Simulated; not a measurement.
Runs of the program on NbTe2. Symmetry: P-3m1, No. 164, trigonal system. The conventional cell has a = 3.720 Å, b = 3.720 Å, c = 7.148 Å, α = 90.00°, β = 90.00°, γ = 120.00°. Around Te (site symmetry 3m) lie 3 Nb at 2.81 Å. Nb (site symmetry -3m) is surrounded by 6 Te at 2.81 Å. Measurements of this composition are mostly on another form, of space group No. 12.

| level | U | hubbard projectors | double counting | gap on the mesh (eV) | pressure (GPa) | largest force (eV/Å) |
| --- | --- | --- | --- | --- | --- | --- |
| PBEsol+U | Nb d U = 2 eV | ortho-atomic (the default) | fll (the default) | none | (b) | 0.11 |
| PBEsol | - | - | - | none | (a) | 0.13 |
| PBEsol+U | Nb d U = 3 eV | ortho-atomic (the default) | fll (the default) | none | -2.8 | 0.11 |
| PBEsol+U | Nb d U = 6 eV | ortho-atomic (the default) | fll (the default) | none | -0.9 | 0.07 |
| PBEsol+U | Nb d U = 8 eV | ortho-atomic (the default) | fll (the default) | none | (c) | 0.27 |

Alike in all rows: task band structure; potentials or basis built-in PAW; no spin polarisation; cell as given; k mesh 8 × 8 × 4; cutoff (eV) 420; smearing fermi-dirac 0.05 eV.

Fill in the values left out.

(a) -3.5; (b) -3.1; (c) 2.0.

Caveats: spin-orbit coupling is left out, which moves the levels of the heavy elements; this functional lacks dispersion, which binds the layers, so the pressure and a relaxed spacing across them are unreliable; the PAW data sets come from PBE, with cores solved anew for the run's functional, which leaves a small shift of forces and pressure; U without spin polarisation on a metal has little footing (some runs); the U is typed as a test and isn't derived for this compound (some runs).

A k mesh can miss the band edges, and the runs leave out spin-orbit coupling on Nb, Te.

A gap of «none» marks a metal or a gap under the smearing width.

Wall time of the runs with 3 atoms in the input: PBEsol band structure, 14 s; PBEsol+U band structure (4 runs), 13 to 18 s each. They ran on 2 threads of Intel Xeon at 2.5 GHz (Skylake/Cascade Lake). Launch command: `dft run input.yaml --threads 2 --pin off --max-ram 5632MiB --backend cpu --events-out ev --progress --plain --runs-dir out`. The times give a sense of scale, and aren't a controlled comparison. The hosts were shared with other jobs. The program was a development build.
